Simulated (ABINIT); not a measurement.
# MoPt (P-6m2) in ABINIT: further runs

Runs on MoPt. Level: LDA. Tasks: relaxation of cell and atoms, single point.

Program: ABINIT 10.8.3 (patched build). These are calculated values, not measurements. Logs are shortened: lines on timing, memory, paths and dates and some standing lists are left out, and cuts for length are marked. The log counts tension as positive stress, the text compression.

## 1. Starting point

It takes space group P-6m2 (No. 187, hexagonal). The conventional cell has a = 2.821 Å, b = 2.821 Å, c = 4.527 Å, α = 90.00°, β = 90.00°, γ = 120.00°. Around Pt (site symmetry -6m2) lie 6 Mo at 2.79 Å and 6 Pt at 2.82 Å. Around Mo (site symmetry -6m2) lie 6 Pt at 2.79 Å and 6 Mo at 2.82 Å.

The cell comes from a database or a generator and needn't be the stable form of this composition.

## 2. Relaxation of cell and atoms, LDA

Input file run.abi:

```
pp_dirpath "./"
pseudos "Pt.LDA_PW-JTH.xml, Mo.LDA_PW-JTH.xml"

acell 3*1.0 Angstrom
rprim
     2.8214747274     0.0000000000     0.0000000000
    -1.4107373637     2.4434687900     0.0000000000
     0.0000000000     0.0000000000     4.5270880000
ntypat 2
znucl 78 42
natom 2
typat 1 2
chkprim 0
chksymtnons 0
tolsym 1.0e-6
xred
            1/3            2/3            1/2
            2/3            1/3            0.0

ecut 435.382180 eV
pawecutdg 32.0
pawovlp -1
ecutsm 0.5

kptopt 1
ngkpt 8 8 4
nshiftk 1
shiftk 0.0 0.0 0.0

ixc 7

nband 16
occopt 3
tsmear 0.00183747

nstep 80
tolvrs 1.0e-10

iomode 3
prteig 0
prtebands 0
prtwf 0
prtden 0

ionmov 2
optcell 2
ntime 50
tolmxf 2.0e-5
dilatmx 1.08
```

Potentials or basis: JTH PAW LDA v2.0.

On the command line:

```sh
> mpirun --bind-to none -np 4 abinit run.abi > log 2>&1
```

run.abo:

```text
.Version 10.8.3 of ABINIT
 Symmetries : space group P-6 m 2 (#187); Bravais hP (primitive hexag.)
================================================================================
 Values of the parameters that define the memory need of the present run
     intxc =       0    ionmov =       2      iscf =      17    lmnmax =      18
     lnmax =       6     mgfft =      36  mpssoang =       3    mqgrid =    3001
     natom =       2  nloc_mem =       2    nspden =       1   nspinor =       1
    nsppol =       1      nsym =      12    n1xccc =       1    ntypat =       2
    occopt =       3   xclevel =       1
       mpw =         820          nfft =       20736          nkpt =          30
Pmy_natom=         1
 PAW method is used; the additional fine FFT grid is defined by:
   mgfftf=        48    nfftf =     43200
================================================================================
================================================================================

--------------------------------------------------------------------------------
------------- Echo of variables that govern the present computation ------------
--------------------------------------------------------------------------------
 -outvars: echo values of preprocessed input variables --------
            acell      1.8897261259E+00  1.8897261259E+00  1.8897261259E+00 Bohr
              amu      1.95080000E+02  9.59400000E+01
          chkprim           0
      chksymtnons           0
          dilatmx      1.08000000E+00
             ecut      1.60000000E+01 Hartree
           ecutsm      5.00000000E-01 Hartree
           ionmov           2
              ixc           7
         kptrlatt        8    0    0      0    8    0      0    0    4
          kptrlen      3.42198259E+01
            natom           2
            nband          16
            ngfft          24      24      36
          ngfftdg          30      30      48
             nkpt          30
            nstep          80
             nsym          12
            ntime          50
           ntypat           2
           occopt           3
          optcell           2
        pawecutdg      3.20000000E+01 Hartree
          pawovlp     -1.0000000000E+00
           prtden           0
        prtebands           0
           prteig           0
            prtwf           0
            rprim      2.8214747274E+00  0.0000000000E+00  0.0000000000E+00
                      -1.4107373637E+00  2.4434687900E+00  0.0000000000E+00
                       0.0000000000E+00  0.0000000000E+00  4.5270880000E+00
          spgroup         187
           tolmxf      2.00000000E-05
           tolsym      1.00000000E-06
           tolvrs      1.00000000E-10
           tsmear      1.83747000E-03 Hartree
            typat      1  2
           useylm           1
           xangst     -1.2996172633E-17  1.6289791933E+00  2.2635440000E+00
                       1.4107373637E+00  8.1448959667E-01  0.0000000000E+00
            xcart     -2.4559206961E-17  3.0783245402E+00  4.2774782339E+00
                       2.6659072530E+00  1.5391622701E+00  0.0000000000E+00
[... 799 lines left out ...]

 cartesian forces (hartree/bohr) at end:
    1     -0.00000000000000    -0.00000000000000    -0.00000000000000
    2     -0.00000000000000    -0.00000000000000    -0.00000000000000
 frms,max,avg= 0.0000000E+00 0.0000000E+00   0.000E+00  0.000E+00  0.000E+00 h/b

 cartesian forces (eV/Angstrom) at end:
    1     -0.00000000000000    -0.00000000000000    -0.00000000000000
    2     -0.00000000000000    -0.00000000000000    -0.00000000000000
 frms,max,avg= 0.0000000E+00 0.0000000E+00   0.000E+00  0.000E+00  0.000E+00 e/A
 length scales=  5.195379401368  5.195379401266  8.510933823304 bohr
              =  2.749276379334  2.749276379280  4.503792219741 angstroms
 Fermi (or HOMO) energy (hartree) =   0.45776   Average Vxc (hartree)=  -0.47293
 Eigenvalues (hartree) for nkpt=  30  k points:
 kpt#   1, nband= 16, wtk=  0.00391, kpt=  0.0000  0.0000  0.0000 (reduced coord)
  -1.78468   -0.84002   -0.80549   -0.80549    0.09261    0.20705    0.30188    0.30188
   0.35172    0.36476    0.36476    0.42970    0.42970    0.45786    0.54094    0.54094
      occupation numbers for kpt#   1
   2.00000    2.00000    2.00000    2.00000    2.00000    2.00000    2.00000    2.00000
   2.00000    2.00000    2.00000    2.00000    2.00000    0.97266    0.00000    0.00000
 prteigrs : prtvol=0 or 1, do not print more k-points.

--- !EnergyTerms
iteration_state     : {dtset: 1, itime: 7, icycle: 1, }
comment             : Components of total free energy in Hartree
kinetic             :  1.76278950421273E+01
hartree             :  1.29525746117383E+01
xc                  : -6.78434346375087E+00
Ewald energy        : -9.07038621297988E+01
psp_core            :  6.97539528520611E+00
local_psp           : -4.72124328539089E+01
PAW spherical_terms :  1.08862818344764E+01
internal            : -9.62584916739104E+01
'-kT*entropy'       : -7.75206722403630E-04
total_energy        : -9.62592668806329E+01
total_energy_eV     : -2.61934809084387E+03
...

--- !EnergyTermsDC
iteration_state     : {dtset: 1, itime: 7, icycle: 1, }
comment             : '"Double-counting" decomposition of free energy'
band_energy         : -3.53961334623607E+00
Ewald energy        : -9.07038621297988E+01
psp_core            :  6.97539528520611E+00
xc_dc               : -1.12816829521860E+01
PAW spherical_terms :  2.29127942772323E+00
internal            : -9.62584837152915E+01
'-kT*entropy'       : -7.75206722403630E-04
total_energy_dc     : -9.62592589220140E+01
total_energy_dc_eV  : -2.61934787427881E+03
...

--- !EnergyTermsWithPAWCore
iteration_state     : {dtset: 1, itime: 7, icycle: 1, }
comment             : 'Components of total free energy, including PAW core contributions'
Total energy        : -2.24483942225196E+04
Total energy DC     : -2.24483942145610E+04
Total energy (eV)   : -6.10851925791029E+05
Total energy DC (eV): -6.10851925574464E+05
...

 Cartesian components of stress tensor (hartree/bohr^3)
  sigma(1 1)= -2.47550133E-08  sigma(3 2)=  0.00000000E+00
  sigma(2 2)= -2.47531717E-08  sigma(3 1)=  0.00000000E+00
  sigma(3 3)= -2.24489648E-08  sigma(2 1)=  0.00000000E+00

-Cartesian components of stress tensor (GPa)         [Pressure=  7.0568E-04 GPa]
- sigma(1 1)= -7.28317638E-04  sigma(3 2)=  0.00000000E+00
- sigma(2 2)= -7.28263454E-04  sigma(3 1)=  0.00000000E+00
- sigma(3 3)= -6.60471347E-04  sigma(2 1)=  0.00000000E+00

== END DATASET(S) ==============================================================
================================================================================

 -outvars: echo values of variables after computation  --------
            acell      5.1953794014E+00  5.1953794013E+00  8.5109338233E+00 Bohr
           etotal     -9.6259258922E+01
            fcart     -0.0000000000E+00 -0.0000000000E+00 -0.0000000000E+00
                      -0.0000000000E+00 -0.0000000000E+00 -0.0000000000E+00
            rprim      1.0000000000E+00  0.0000000000E+00  0.0000000000E+00
                      -5.0000000001E-01  8.6602540378E-01  0.0000000000E+00
                       0.0000000000E+00  0.0000000000E+00  1.0000000000E+00
           strten     -2.4755013345E-08 -2.4753171679E-08 -2.2448964784E-08
                       0.0000000000E+00  0.0000000000E+00  0.0000000000E+00
           xangst     -4.6819402959E-17  1.5872954576E+00  2.2518961099E+00
                       1.3746381897E+00  7.9364772882E-01  0.0000000000E+00
             xred      3.3333333333E-01  6.6666666667E-01  5.0000000000E-01
                       6.6666666667E-01  3.3333333333E-01  0.0000000000E+00
 Calculation completed.
```

Run time: 34 s. Hardware: 4 MPI ranks of Arm Neoverse V1, shared host; peak memory 0.32 GiB.

Results:

```yaml
Free_energy: -2619.3479 eV
Relaxed_volume: 14.74 Å³/atom
Relaxed_cell: a = 2.749 Å, b = 2.749 Å, c = 4.504 Å, α = 90.00°, β = 90.00°, γ = 120.00°
Space_group_after_relaxing_to_0.05_Å: P-6m2 (No. 187)
Energy_gained_by_relaxing: 46.8 meV/atom
Ionic_steps: 7
Pressure_after_relaxing: 0.0 GPa
Band_gap_on_the_k_mesh: none (metal or under the smearing width)
```

Step by step:
```tsv
step	energy change (eV)	largest force (eV/Å)	pressure (GPa)	volume (Å³)
1	0.0000	0.0000	-15.17	31.21
2	-0.0858	0.0000	-2.91	29.78
3	-0.0914	0.0000	0.58	29.43
4	-0.0929	0.0000	0.70	29.42
5	-0.0936	0.0000	0.14	29.47
6	-0.0936	0.0000	0.01	29.48
7	-0.0936	0.0000	0.00	29.48
```

Final structure:
```
Pt Mo
1.0
     2.74928    0.00000    0.00000
    -1.37464    2.38094    0.00000
     0.00000    0.00000    4.50379
Pt Mo
1 1
Direct
  0.33333 0.66667 0.50000
  0.66667 0.33333 0.00000
```

Spin-orbit coupling is left out, which matters for the levels of Pt.

## 3. Single point, LDA (cell relaxed)

Input file run.abi:

```
# Pseudopotentials
pp_dirpath "./"
pseudos "Pt.LDA_PW-JTH.xml, Mo.LDA_PW-JTH.xml"

# Structure
acell 2.74927638 2.7492763825 4.50379222 Angstrom
rprim
     1.0000000000     0.0000000000     0.0000000000
    -0.4999999995     0.8660254040     0.0000000000
     0.0000000000     0.0000000000     1.0000000000
ntypat 2
znucl 78 42
natom 2
typat 1 2
xred
     0.3333333300     0.6666666700     0.5000000000
     0.6666666700     0.3333333300     0.0000000000
chkprim 0
chksymtnons 0
tolsym 1.0e-6

# Plane-wave basis
ecut 16.0
pawecutdg 32.0

# k points
kptopt 1
ngkpt 8 8 4
nshiftk 1
shiftk 0.0 0.0 0.0

# Exchange and correlation
ixc 7

# Bands and occupations
nband 16
occopt 3
tsmear 0.05 eV

# SCF cycle
nstep 100
tolvrs 1.0e-9

# Output
iomode 3
prtwf 0
prteig 0
prtebands 0
enunit 1
prtden 1
prtvha 1
prtvclmb 1
prtpot 1
```

Potentials or basis: JTH PAW LDA v2.0.

On the command line:

```sh
> mpirun --bind-to none -np 4 abinit run.abi > log 2>&1
```

Run time: 5.6 s. Hardware: 4 MPI ranks of Arm Neoverse V1, shared host; peak memory 0.28 GiB.

It converged, with:

- Free energy: -2619.3485 eV
- Pressure: -0.1 GPa
- Band gap on the k mesh: none (metal or under the smearing width)
- Valence electrons inside the program's atomic spheres: Pt 8.79; Mo 11.32

Levels at points of the mesh, in eV from the Fermi level:
| k point | band 9 | band 10 | band 11 | band 12 | band 13 | band 14 | band 15 | band 16 |
| --- | --- | --- | --- | --- | --- | --- | --- | --- |
| (0.00, 0.00, 0.00) | -2.89 | -2.53 | -2.53 | -0.76 | -0.76 | 0.00 | 2.26 | 2.26 |
| (0.50, 0.00, 0.00) | -2.72 | -2.48 | -1.81 | -0.47 | 2.41 | 3.05 | 4.32 | 5.93 |
| (0.00, 0.00, 0.50) | -4.37 | -2.82 | -2.82 | -2.48 | -0.01 | -0.01 | 2.17 | 2.17 |
| (0.50, 0.00, 0.50) | -2.99 | -1.03 | -0.53 | 0.65 | 1.05 | 1.82 | 3.91 | 4.33 |

(Continued in part 2 of 2.)
